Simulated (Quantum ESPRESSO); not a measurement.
# HgS: equation of state with PBEsol

The system is HgS.

```
Hg S
1.0
     0.00000    2.79076    2.79076
     2.79076    0.00000    2.79076
     2.79076    2.79076    0.00000
Hg S
1 1
Cartesian
  0.0000 0.0000 0.0000
  2.7908 2.7908 2.7908
```

Measurements of this composition are mostly on another form, of space group No. 152.

```
Program             : Quantum ESPRESSO 7.5
Task                : equation of state
Functional          : PBEsol
Potentials or basis : PseudoDojo 0.4.1 SR PBEsol standard
Cutoff              : 898 eV
Density cutoff      : 3592 eV
k mesh              : 8 × 8 × 8
Occupations         : fermi-dirac, width 0.05 eV
Spin                : no spin polarisation
Mixing beta         : 0.5
Most SCF iterations : 120
SCF threshold       : 4e-10 Ry
```

```yaml
Equilibrium_volume: "20.21 Å³/atom (rough: see the caveat)"
Bulk_modulus: 83 GPa (rough)
```

Energy against volume, from the lowest point:
```
volume (Å³/atom)  energy (meV/atom)
          20.431               0.00
          20.866               4.55
          21.301              13.07
          21.736              25.07
          22.170              40.10
          22.605              57.79
          23.040              77.79
```

All runs of the series together: 2.9 min on 1 thread of Arm Neoverse V1 (shared host).

Caveat: the minimum lies near or beyond the end of the volumes run. Spin-orbit coupling is left out, which matters for the levels of Hg.
